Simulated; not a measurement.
# Clamped-ion strain scan in SrAlSiH

Method: DFT PBE, scalar-relativistic, plane waves, PAW. The runs took a 420 eV cutoff, a Γ-centred 9×9×6 mesh and Gaussian smearing (0.05 eV). No spin polarisation. Energies are free energies at this smearing, counted from the undisturbed cell; pressure is positive in compression.

The starting cell (as given, not relaxed at this level; it stands at 0.0 GPa, and it needn't be the usual structure):

```
Sr Al Si H
1.0
     4.22939    0.00000    0.00000
    -2.11470    3.66276    0.00000
     0.00000    0.00000    4.96478
Sr Al Si H
1 1 1 1
Direct
  0.00000 0.00000 0.00018
  0.66667 0.33333 0.46043
  0.33333 0.66667 0.55473
  0.66667 0.33333 0.10765
```

The cell is strained by ε times the Voigt pattern (0, 1, 0, 0, 0, 0) (xx, yy, zz, yz, xz, xy; engineering shear) with fractional coordinates fixed.

| ε | ΔE (meV/atom) |
| --- | --- |
| -0.0200 | 3.8 |
| -0.0100 | 0.9 |
| 0.0000 | 0.0 |
| 0.0050 | 0.2 |
| 0.0150 | 1.9 |

Time and hardware: 5 of the runs behind this (PBE single point; inputs of 4 atoms) needed 7.6 to 19 s of wall time each (median 16 s), on one thread (processor not recorded). The program was a development build.
